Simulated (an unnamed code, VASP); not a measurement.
# ScHCl in two plane-wave programs

Wanted: the spread between two codes on one cell, functional and k mesh.

Main program and level: unnamed code; plane waves, with VASP 6.6.1 beside it; single point at LDA, single point at PBEsol and single point at RPBE.

## (1) Starting point

The cell holds 6 atoms: 2 Cl, 2 Sc and 2 H. Its edges and angles: a = 3.495 Å, b = 3.495 Å, c = 20.744 Å, α = 90.0°, β = 90.0°, γ = 120.0°. It derives from ScHCl. As first built, before any earlier steps moved the atoms: kind sheets cut from a layered crystal; sheets 1. Vacuum lies along c.

Coordinates:

```xyz
6
Lattice="3.4953 0.0000 0.0000 -1.7476 3.0270 0.0000 0.0000 0.0000 20.7438" Properties=species:S:1:pos:R:3
Cl    0.0000    2.0180   13.2438
Cl    0.0000    2.0180    7.5000
Sc    1.7476    1.0090   11.6265
Sc    0.0000    0.0000    9.1173
H     0.0000    0.0000   11.1189
H     1.7476    1.0090    9.6249
```

## (2) VASP: single point, LDA

A single point gives forces, pressure and levels at one fixed geometry, so differences don't come from the geometry; what else differs is listed under the comparison.

Lines of VASP's logs that name or quote its potential files are left out.

File INCAR:

```
SYSTEM = ScHCl
PREC = Normal
ENCUT = 350
EDIFF = 1E-06
NELM = 120
ISMEAR = 0
SIGMA = 0.05
LREAL = .FALSE.
ALGO = Normal
GGA = CA
NBANDS = 25
LORBIT = 11
LWAVE = .FALSE.
LCHARG = .FALSE.
NCORE = 4
IDIPOL = 3
LDIPOL = .TRUE.
DIPOL = 0.5 0.5 0.5
LVHAR = .TRUE.
LVACPOTAV = .TRUE.
```

File POSCAR:

```
ScHCl
1.0
    3.4952533660      0.0000000000      0.0000000000
   -1.7476266830      3.0269782080      0.0000000000
    0.0000000000      0.0000000000     20.7437988004
Cl Sc H
2 2 2
Direct
    0.3333333330      0.6666666670      0.6384461650
    0.3333333330      0.6666666670      0.3615538350
    0.6666666670      0.3333333330      0.5604788170
    0.0000000000      0.0000000000      0.4395211830
    0.0000000000      0.0000000000      0.5360099470
    0.6666666670      0.3333333330      0.4639900530
```

File KPOINTS:

```
Automatic mesh
0
Gamma
3 3 1
0 0 0
```

The projector-augmented-wave data sets are Cl, Sc_sv and H (PBE family, release 64).

Launch:

```console
$ mpirun -np 4 vasp_std
```

Numbers of over 12 decimals in the logs are rounded to 6 here.

Log:

```text
[banner, memory and clock lines left out]
running    4 mpi-ranks, on    1 nodes
 distrk:  each k-point on    4 cores,    1 groups
 distr:  one band on    4 cores,    1 groups

 POSCAR found type information on POSCAR ClScH
 POSCAR found :  3 types and       6 ions
|                                                                             |
|               ----> ADVICE to this user running VASP <----                  |
|                                                                             |
|     You enforced a specific xc type in the INCAR file but a different       |
|     [... a line on the potential file left out ...]
|     I HOPE YOU KNOW WHAT YOU ARE DOING!                                     |
|                                                                             |

 LDA part: xc-table for (Slater(with rela. corr.)+CA(PZ))
 , standard interpolation
 POSCAR, INCAR and KPOINTS ok, starting setup
 FFT: planning ... GRIDC
 FFT: planning ... GRID_SOFT
 FFT: planning ... GRID
 WAVECAR not read
 entering main loop
       N       E                     dE             d eps       ncg     rms          rms(c)
DAV:   1     0.466947028926E+03    0.46695E+03   -0.14805E+04   182   0.948E+02
DAV:   2     0.305870666797E+02   -0.43636E+03   -0.43050E+03   174   0.461E+02
DAV:   3    -0.335764318599E+02   -0.64163E+02   -0.63630E+02   268   0.153E+02
DAV:   4    -0.367671364521E+02   -0.31907E+01   -0.31814E+01   228   0.281E+01
DAV:   5    -0.368871549831E+02   -0.12002E+00   -0.11996E+00   244   0.631E+00    0.146E+01
DAV:   6    -0.337964617301E+02    0.30907E+01   -0.79647E+00   218   0.272E+01    0.532E+00
DAV:   7    -0.333671215435E+02    0.42934E+00   -0.17769E+00   228   0.940E+00    0.145E+00
DAV:   8    -0.333470758301E+02    0.20046E-01   -0.29632E-01   220   0.459E+00    0.682E-01
DAV:   9    -0.333443672810E+02    0.27085E-02   -0.29117E-02   212   0.147E+00    0.530E-01
DAV:  10    -0.333429740130E+02    0.13933E-02   -0.15621E-02   211   0.111E+00    0.295E-01
DAV:  11    -0.333419186481E+02    0.10554E-02   -0.76389E-03   212   0.790E-01    0.183E-01
DAV:  12    -0.333425973015E+02   -0.67865E-03   -0.13622E-03   236   0.220E-01    0.816E-02
DAV:  13    -0.333430271905E+02   -0.42989E-03   -0.44862E-04   203   0.219E-01    0.841E-02
DAV:  14    -0.333435865110E+02   -0.55932E-03   -0.70223E-04   188   0.143E-01    0.241E-02
DAV:  15    -0.333440308309E+02   -0.44432E-03   -0.13637E-04   180   0.611E-02    0.288E-02
DAV:  16    -0.333441136859E+02   -0.82855E-04   -0.48233E-05   172   0.318E-02    0.188E-02
DAV:  17    -0.333442122256E+02   -0.98540E-04   -0.10114E-05   139   0.198E-02    0.457E-03
DAV:  18    -0.333442247959E+02   -0.12570E-04   -0.52598E-06   169   0.147E-02    0.757E-03
DAV:  19    -0.333442441144E+02   -0.19318E-04   -0.18703E-06   136   0.142E-02    0.238E-03
DAV:  20    -0.333442523947E+02   -0.82803E-05   -0.10274E-06   118   0.114E-02    0.321E-03
DAV:  21    -0.333442589033E+02   -0.65086E-05   -0.50258E-07   115   0.732E-03    0.398E-03
DAV:  22    -0.333442710562E+02   -0.12153E-04   -0.11574E-06   131   0.104E-02    0.289E-03
DAV:  23    -0.333442734301E+02   -0.23739E-05   -0.26593E-07    91   0.776E-03    0.236E-03
DAV:  24    -0.333442739580E+02   -0.52795E-06   -0.95039E-08    75   0.414E-03
|                                                                             |
|           W    W    AA    RRRRR   N    N  II  N    N   GGGG   !!!           |
|           W    W   A  A   R    R  NN   N  II  NN   N  G    G  !!!           |
|           W    W  A    A  R    R  N N  N  II  N N  N  G       !!!           |
|           W WW W  AAAAAA  RRRRR   N  N N  II  N  N N  G  GGG   !            |
|           WW  WW  A    A  R   R   N   NN  II  N   NN  G    G                |
|           W    W  A    A  R    R  N    N  II  N    N   GGGG   !!!           |
|                                                                             |
|     Did not find any points to average over, which means that no vacuum     |
|     field-free region was found. Please increase the size of  your cell     |
|     in the dimension of the dipole correction to obtain accurate            |
|     workfunction values.                                                    |
|                                                                             |

   1 F= -.33344274E+02 E0= -.33338385E+02  d E =-.117781E-01
```

Hardware: 4 MPI ranks of AMD EPYC 7R43 (Zen 3), shared host.

OUTCAR, selected parts (step 2):

```text
ion  position               nearest neighbor table
   1  0.333  0.667  0.638-   3 2.59   3 2.59   3 2.59
   2  0.333  0.667  0.362-   4 2.59   4 2.59   4 2.59
   3  0.667  0.333  0.560-   6 2.00   5 2.08   5 2.08   5 2.08   1 2.59   1 2.59   1 2.59   4 3.22
                             4 3.22   4 3.22
   4  0.000  0.000  0.440-   5 2.00   6 2.08   6 2.08   6 2.08   2 2.59   2 2.59   2 2.59   3 3.22
                             3 3.22   3 3.22
   5  0.000  0.000  0.536-   4 2.00   3 2.08   3 2.08   3 2.08
   6  0.667  0.333  0.464-   3 2.00   4 2.08   4 2.08   4 2.08

  LATTYP: Found a hexagonal cell.
 ALAT       =     3.4952533660
 C/A-ratio  =     5.9348483867

 Subroutine GETGRP returns: Found 12 space group operations
 (whereof  6 operations were pure point group operations)

The static configuration has the point symmetry C_3v.
 The point group associated with its full space group is D_3d.

 Found      3 irreducible k-points:

   k-points           NKPTS =      3   k-points in BZ     NKDIM =      3   number of bands    NBANDS=     25

   dimension x,y,z NGX =    16 NGY =   16 NGZ =   96
   dimension x,y,z NGXF=    32 NGYF=   32 NGZF=  192

   ENCUT  =  350.0 eV  25.72 Ry    5.07 a.u.   5.33  5.33 31.64*2*pi/ulx,y,z

   NELECT =      38.0000    total number of electrons

 k-points in reciprocal lattice and weights: Automatic mesh
   0.00000000  0.00000000  0.00000000       0.111
   0.33333333 -0.00000000  0.00000000       0.667
   0.33333333  0.33333333  0.00000000       0.222

 dipolmoment           0.000000      0.000000      0.000002 electrons x Angstroem

 average (electrostatic) potential at core
       1 -97.8895       2 -97.8896       3 -51.7850       4 -51.7851       5 -37.2756
       6 -37.2749

 E-fermi :  -0.2800

 k-point     1 :       0.0000    0.0000    0.0000
  band No.  band energies     occupation
    ...
     14      -4.8859      2.00000
     15      -4.8859      2.00000
     16      -4.8449      2.00000
     17      -4.8449      2.00000
     18      -4.3300      2.00000
     19      -0.1075      0.00000
     20      -0.1075      0.00000
     21       0.0807      0.00000
     22       0.3091      0.00000
     23       0.3091      0.00000
    ...

 k-point     2 :       0.3333   -0.0000    0.0000
  band No.  band energies     occupation
    ...
     15      -5.3881      2.00000
     16      -5.2387      2.00000
     17      -5.2112      2.00000
     18      -5.1786      2.00000
     19      -1.6949      2.00000
     20      -0.2458      0.33333
     21       0.2098      0.00000
     22       1.1745      0.00000
     23       1.2462      0.00000
     24       1.4505      0.00000
    ...

 k-point     3 :       0.3333    0.3333    0.0000
  band No.  band energies     occupation
    ...
     15      -5.8701      2.00000
     16      -5.8196      2.00000
     17      -5.6817      2.00000
     18      -5.6817      2.00000
     19      -1.9793      2.00000
     20       0.6659      0.00000
     21       0.6659      0.00000
     22       1.1122      0.00000
     23       1.3548      0.00000
     24       1.3548      0.00000
    ...

  Total       -3.2911905     -3.2911905     -1.9538666     -0.0000000      0.0000000      0.0000000
  in kB      -24.0263251    -24.0263251    -14.2636029     -0.0000000      0.0000000      0.0000000
  external PRESSURE =     -20.7720844 kB  Pullay stress =       0.0000000 kB

  energy-cutoff  :      350.00
  volume of cell :      219.47
      direct lattice vectors                 reciprocal lattice vectors
     3.495253366  0.000000000  0.000000000     0.286102292  0.165181235  0.000000000
    -1.747626683  3.026978208  0.000000000     0.000000000  0.330362471  0.000000000
     0.000000000  0.000000000 20.743798800     0.000000000  0.000000000  0.048207178

 POSITION                                       TOTAL-FORCE (eV/Angst)
 -----------------------------------------------------------------------------------
     -0.00000      2.01799     13.24380        -0.000000      0.000000     -0.518148
     -0.00000      2.01799      7.50000         0.000000      0.000000      0.518148
      1.74763      1.00899     11.62646        -0.000000      0.000000      0.548966
      0.00000      0.00000      9.11734        -0.000000      0.000000     -0.548966
      0.00000      0.00000     11.11888        -0.000000      0.000000     -0.051088
      1.74763      1.00899      9.62492        -0.000000     -0.000000      0.051088
 -----------------------------------------------------------------------------------
    total drift:                                0.000000     -0.000000      0.000185

  FREE ENERGIE OF THE ION-ELECTRON SYSTEM (eV)
  ---------------------------------------------------
  free  energy   TOTEN  =       -33.3442739580 eV

  energy  without entropy=      -33.3324958373  energy(sigma->0) =      -33.33838490

 vacuum level on the upper side and lower side of the slab         3.738         3.738

 total charge
# of ion       s       p       d       tot
------------------------------------------
    1        1.582   3.492   0.000   5.073
    2        1.582   3.492   0.000   5.073
    3        2.169   6.161   1.138   9.468
    4        2.169   6.161   1.138   9.468
    5        0.555   0.008   0.000   0.564
    6        0.555   0.008   0.000   0.564
--------------------------------------------------
tot          8.613  19.322   2.276  30.210
```

The PAW data sets were made with PBE, though LDA sets exist; this is a small mismatch.

## (3) the unnamed code: single point, LDA

The unnamed code runs on its default PAW (the set named soft_2) files.

The same cell, functional (in two slightly different forms), mesh and smearing now go to the unnamed code, which takes its cutoff from its data sets.

File input.yaml:

```yaml
crystal:
  lattice:
    - [3.495253366, 0.0, 0.0]
    - [-1.747626683, 3.026978208, 0.0]
    - [0.0, 0.0, 20.7437988004]
  atoms:
    - { symbol: Cl, position: [0.333333333, 0.666666667, 0.638446165] }
    - { symbol: Cl, position: [0.333333333, 0.666666667, 0.361553835] }
    - { symbol: Sc, position: [0.666666667, 0.333333333, 0.560478817] }
    - { symbol: Sc, position: [0.0, 0.0, 0.439521183] }
    - { symbol: H, position: [0.0, 0.0, 0.536009947] }
    - { symbol: H, position: [0.666666667, 0.333333333, 0.463990053] }
hamiltonian:
  xc: lda
  pseudopotentials: { kind: paw }
kpoints:
  mp_grid: { grid: [3, 3, 1] }
scf:
  occupations: { method: gaussian, width: 0.05 }
  n_extra_bands: 5
efield:
  axis: 3
  dipole_correction: true
  ramp_width: 0.04
output:
  forces: true
  eigenvalues: true
  write_density: true
  write_potential: true
  elf: true
  volumetric_format: npy
```

Launch:

```console
$ dft run input.yaml --threads 4 --pin off --max-ram 9216MiB --backend cpu --events-out ev --progress --plain --runs-dir out
```

Log:

```text
scf.n_extra_bands = 5 over 19 filled bands (N_el = 38.0): the run solves 24 bands
Engine: dft, aarch64-unknown-linux-gnu
Pseudopotentials: kind: paw
Pseudopotential: Cl, paw, valence charge 7, recommended cutoff 420 eV (normal), Cl.paw
Pseudopotential: Sc, paw, valence charge 11, recommended cutoff 420 eV (normal), Sc.paw
Pseudopotential: H, paw, valence charge 1, recommended cutoff 420 eV (normal), H.paw
Functional definition: SPW92
  exchange = slater_x
  correlation = pw_c
Crystal: 6 atoms, lattice volume = 219.471 Å³
Basis set: ecut = 420 eV, 4263 PW (Γ)
Bands: 24, of which v1, the nominal top of the filled ones, is band 19 counted from 1 (18 counted from 0)
Symmetry: 6 space group operations
k-points: 3 of 9 (time reversal used)
Non-local potential: Cl, projectors of the file, l = 0: 2, l = 1: 2, l = 2: 2
Non-local potential: Sc, projectors of the file, l = 0: 3, l = 1: 2, l = 2: 3, l = 3: 1
Non-local potential: H, projectors of the file, l = 0: 2, l = 1: 1
PAW form: soft (Blöchl's): semilocal exchange-correlation on the pseudo side does not see the compensation charge
PAW frozen core: Cl, regenerated for the run's functional, and the local potential with it (the file was generated under x = pbe(κ = 0.804, μ = 0.219515), c = pbe(β = 0.066725))
PAW frozen core: Sc, regenerated for the run's functional, and the local potential with it (the file was generated under x = pbe(κ = 0.804, μ = 0.219515), c = pbe(β = 0.066725))
PAW one-centre angular grid: Cl, 110 points (default); XC on 64 Gauss nodes
PAW one-centre angular grid: Sc, 590 points (default); XC on 64 Gauss nodes
PAW one-centre angular grid: H, 110 points (default); XC on 64 Gauss nodes
Initial density: superposition of atomic densities (neutral atoms: chi_scale 0, normalization atom), corrected by the library's trained network
Initial wavefunctions: pseudopotential atomic-orbital guess
Functional: x = slater, c = lda
SCF iter   1: F=—  HF=-6306.055193 eV  |F-HF|=—  |Δ(HF+E_count)|=         —  Δρ=5.26e-3  dr2=5.93e-2  ethr=1.77e-3  p=0.000 e·Å  D=1.39e-14 V/Å  ΔV_dip=-0.00 eV  dr2_dipole=3.57e-8  V_vac-E_F(+/−)=4.26/4.26 eV  ⟨swp⟩=6.0  Hψ=335  notcnv=0
efield: sawtooth ramp at fractional position 0.9800 (placed from the atoms, in the widest stretch of the axis that holds none; the zero of the levels goes with the place), width 0.0400; the density the first Hamiltonian is built on has a dipole p = 0.000 e·Å; the dipole correction subtracts the counter field D = 1.39e-14 V/Å, which shifts the + side's vacuum level by -0.00 eV against the − side's; the planar-averaged density in the ramp window peaks in size at 3.6e-5 e/Å³
preconditioner: auto → LDOS  [insulator: Δε(μ)=1.416 eV  Ē_g=8.441 eV  σ=0.050 eV  W_gap=0.83  n_scr=12 (ndim 8)  ℏωp=11.8 eV  f_vac=0.573  D(μ)=9.42/eV (n_scr^D=96)  ε∞_Penn≈2.9  β→1.0]
SCF iter   2: F=—  HF=-6306.041309 eV  |F-HF|=—  |Δ(HF+E_count)|=   1.39e-2  Δρ=1.94e-3  dr2=6.10e-3  ethr=1.56e-4  p=-0.000 e·Å  D=-4.21e-5 V/Å  ΔV_dip=0.00 eV  dr2_dipole=2.07e-9  V_vac-E_F(+/−)=4.08/4.08 eV  ⟨swp⟩=2.3  Hψ=140  notcnv=0  defer=1
SCF iter   3: F=—  HF=-6306.041204 eV  |F-HF|=—  |Δ(HF+E_count)|=   1.05e-4  Δρ=8.67e-4  dr2=3.27e-3  ethr=1.60e-5  p=-0.000 e·Å  D=-1.54e-5 V/Å  ΔV_dip=0.00 eV  dr2_dipole=2.04e-9  V_vac-E_F(+/−)=4.07/4.07 eV  ⟨swp⟩=2.0  Hψ=128  notcnv=0  defer=1
SCF iter   4: F=—  HF=-6306.040820 eV  |F-HF|=—  |Δ(HF+E_count)|=   3.83e-4  Δρ=4.50e-4  dr2=1.03e-3  ethr=8.61e-6  p=0.000 e·Å  D=5.21e-7 V/Å  ΔV_dip=-0.00 eV  dr2_dipole=2.28e-9  V_vac-E_F(+/−)=4.06/4.06 eV  ⟨swp⟩=3.0  Hψ=118  notcnv=0  defer=1
SCF iter   5: F=—  HF=-6306.040690 eV  |F-HF|=—  |Δ(HF+E_count)|=   1.30e-4  Δρ=2.59e-4  dr2=3.06e-4  ethr=2.71e-6  p=0.000 e·Å  D=1.44e-6 V/Å  ΔV_dip=-0.00 eV  dr2_dipole=8.67e-11  V_vac-E_F(+/−)=4.04/4.04 eV  ⟨swp⟩=2.0  Hψ=110  notcnv=0  defer=1
SCF iter   6: F=—  HF=-6306.040641 eV  |F-HF|=—  |Δ(HF+E_count)|=   4.93e-5  Δρ=1.00e-4  dr2=7.34e-5  ethr=8.06e-7  p=0.000 e·Å  D=1.64e-6 V/Å  ΔV_dip=-0.00 eV  dr2_dipole=1.12e-10  V_vac-E_F(+/−)=4.03/4.03 eV  ⟨swp⟩=2.0  Hψ=110  notcnv=0  defer=1
SCF iter   7: F=—  HF=-6306.040735 eV  |F-HF|=—  |Δ(HF+E_count)|=   9.43e-5  Δρ=3.30e-5  dr2=6.35e-6  ethr=1.93e-7  p=-0.000 e·Å  D=-3.39e-7 V/Å  ΔV_dip=0.00 eV  dr2_dipole=6.00e-11  V_vac-E_F(+/−)=4.03/4.03 eV  ⟨swp⟩=2.0  Hψ=95  notcnv=0  defer=1
SCF iter   8: F=—  HF=-6306.040738 eV  |F-HF|=—  |Δ(HF+E_count)|=   2.23e-6  Δρ=1.79e-5  dr2=7.38e-7  ethr=1.67e-8  p=-0.000 e·Å  D=-8.67e-7 V/Å  ΔV_dip=0.00 eV  dr2_dipole=7.45e-11  V_vac-E_F(+/−)=4.03/4.03 eV  ⟨swp⟩=2.0  Hψ=98  notcnv=0  defer=1
SCF iter   9: F=—  HF=-6306.040738 eV  |F-HF|=—  |Δ(HF+E_count)|=   6.08e-7  Δρ=6.18e-6  dr2=1.17e-7  ethr=1.94e-9  p=-0.000 e·Å  D=-6.04e-7 V/Å  ΔV_dip=0.00 eV  dr2_dipole=4.58e-11  V_vac-E_F(+/−)=4.03/4.03 eV  ⟨swp⟩=3.0  Hψ=146  notcnv=0  defer=1
SCF iter  10: F=-6306.040738 eV  HF=-6306.040738 eV  |F-HF|=2.51e-8  |Δ(HF+E_count)|=   1.85e-7  Δρ=1.92e-6  dr2=5.76e-9  ethr=2.63e-10  p=-0.000 e·Å  D=-4.20e-7 V/Å  ΔV_dip=0.00 eV  dr2_dipole=2.82e-11  V_vac-E_F(+/−)=4.03/4.03 eV  ⟨swp⟩=12.0  Hψ=537  notcnv=0
SCF 1 converged in 10 iterations: F = -6306.040738 eV  dr2 = 5.76e-9
  greatest PAW one-centre occupation: 0.998 electrons in one spin orbital (limit 2), on the Sc atom at site 3 (counted from 0), in its partial waves of l = 0
WARN: The output density's exchange-correlation potential varies sharply where the density is thin. Do not read a vacuum level from v_tot or v_xc, or from such a field of the output density. On a cell that repeats whose density bears no net charge and no dipole along the vacuum's axis use v_es (v_loc + v_h of the components); under efield.dipole_correction with no amplitude use v_es + v_field, which holds any externa [...]
SCF converged after 10 iterations
Free energy (F): -6306.040738 eV
Harris-Foulkes:  -6306.040738 eV  (|F-HF|=2.51e-8)
Internal energy: -6306.028960 eV  (E = F + TS)
E sigma→0 (E₀):  -6306.034849 eV
Entropy (-TS):   -0.011778 eV (-1.963 meV/atom)
Fermi energy:    1.263867 eV
Dipole field:    D = 0.000006 V/Å  (p = 0.000008 e·Å, saw-weighted, corrected)
Work function:   Φ+ = 4.0251 eV   Φ− = 4.0252 eV
Levels:          The Fermi level and band energies are counted from a zero that moves with the ramp; work functions are not
--- Per-component energies (eV) ---
  E_band       = -663.789548
  E_kinetic    = 874.495816
  E_local      = -20553.331527  (includes V_loc(G=0)·N_el)
  E_nonlocal   = 233.398739
  E_hartree    = 9769.543705
  E_xc         = -438.392245
  E_vxc        = -526.562629  (∫ρ·V_xc dr)
  E_paw        = -3070.672244  (= ΣΔE_a)
  E_vpaw       = -230.872764  (= ΣTr[D̂ρ^β])
  E_aug_tail   = -0.002098  (compensation charges beyond the density's cutoff)
  E_efield     = 0.000000  (sawtooth field / dipole correction)
  E_vefield    = 0.000000  (∫n·V_field dr)
  E_ewald      = 6877.940065
  E_core_change = 0.990829  (= ΣΔE_core)
  E_smearing   = -0.011778  (= −TS)
  E_closure    = -0.000000  (closes the sum)
  Σ components = -6306.040738   (vs F -6306.040738, Δ=0.00e0)
--- Forces (eV/Å), atoms counted from 1 ---
  atom   1  Cl     0.00000000    -0.00000000    -0.56530051
  atom   2  Cl     0.00000000     0.00000000     0.56529975
  atom   3  Sc     0.00000000     0.00000000     0.56201380
  atom   4  Sc     0.00000000    -0.00000000    -0.56201131
  atom   5  H      0.00000000    -0.00000000    -0.05717134
  atom   6  H      0.00000000     0.00000000     0.05716493
  max |Σ_I F_I| component: 4.69e-6 eV/Å
--- Band table (eV) ---
  k-point 0: bands = [... 15 lower, -3.3036, -3.3036, -2.8005, 1.4393, 1.4393, 1.6266, 1.8526, 1.8526, ... 1 higher]
  k-point 1: bands = [... 15 lower, -3.6958, -3.6688, -3.6427, -0.1503, 1.2981, 1.7551, 2.7191, 2.7927, ... 1 higher]
  k-point 2: bands = [... 15 lower, -4.2740, -4.1468, -4.1468, -0.4343, 2.2083, 2.2083, 2.6583, 2.8995, ... 1 higher]
```

Wall time 0.74 s (4 threads of Arm Neoverse V2, shared host); peak memory 0.39 GiB.

In the SCF lines HF is the Harris–Foulkes energy and dr2 the Hartree energy of the density residual, in eV; the loop may stop once dr2 is under the threshold and the program's other checks hold. Hψ counts applications of the Hamiltonian.

(Part 1 of 2 ends here.)

[Lines on the potential files, build, host, timing and source positions are cut from VASP's logs without a mark.]

[Logs are printed without paths, hosts, clocks, repeated set-up lines and the standing remarks that a program may print on its own settings, such as how far it seeks lower states.]

[Hosts, paths, dates, database ids (printed as entryN), source tags and the programs' standing remarks are cut or masked in the printed files.]
